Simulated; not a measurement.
A surface is cut from this relaxed crystal of ZrS$_{2}$:

```yaml
crystal:
  lattice:
    - [3.62783, 0.00000, 0.00000]
    - [-1.81392, 3.14179, 0.00000]
    - [0.00000, 0.00000, 5.88570]
  atoms:
    - { symbol: Zr, position: [0.00000, 0.00000, 0.00000] }
    - { symbol: S, position: [0.33333, 0.66667, 0.24682] }
    - { symbol: S, position: [0.66667, 0.33333, 0.75318] }
```

Miller indices refer to the conventional cell of P-3m1 (No. 164), a = 3.628 Å, b = 3.628 Å, c = 5.886 Å, α = 90.00°, β = 90.00°, γ = 120.00°. The bulk's gap is 0.76 eV.

The (100) slab of 12 planes, 11.5 Å thick with 15 Å of vacuum as cut; outer planes S (top) and S (bottom).

The calculation used DFT PBEsol, scalar-relativistic, plane waves, PAW. Plane waves to 420 eV, a k mesh through Γ of 7×5×1 on the computed 12-atom cell and Gaussian smearing (0.05 eV); no spin polarisation. The cell repeats along c with a dipole correction in the vacuum.

Results for the relaxed slab:

```yaml
Surface_energy_mean_of_both_faces: 0.65 J/m²
Gap_of_the_slab_on_the_mesh: 1.02 eV
Bulk_valence_band_top_under_the_vacuum_level: 6.45 eV
Bulk_conduction_band_bottom_under_the_vacuum_level: 5.69 eV
```

Relaxation lowers the energy by 0.270 J/m² a face; the largest move is 0.336 Å.

```csv
plane (bottom to top),atoms,"spacing to next, bulk (Å)",relaxed (Å),change (%)
1,S,1.047,1.333,+27.3
2,Zr,1.047,0.929,-11.3
3,S,1.047,1.168,+11.5
4,S,1.047,0.967,-7.7
5,Zr,1.047,1.071,+2.3
6,S,1.047,1.018,-2.8
7,S,1.047,1.071,+2.3
8,Zr,1.047,0.967,-7.7
9,S,1.047,1.168,+11.6
10,S,1.047,0.929,-11.3
11,Zr,1.047,1.333,+27.3
12,S,,,
```

An odd mesh misses points on the zone edge, so a gap read on it can be too wide.

Wall times, where recorded: PBEsol cell relaxation (3 atoms), 16 s on 2 threads; PBEsol single point (2 runs, 3 to 12 atoms), 42 to 63 s each on one thread; PBEsol relaxation (12 atoms), 4.4 min on one thread. They ran on Arm Neoverse V1 or Intel Xeon at 2.5 GHz (Skylake/Cascade Lake), where recorded. This isn't a like-for-like benchmark. Some hosts were shared, so the times are rough. The program was a development build.
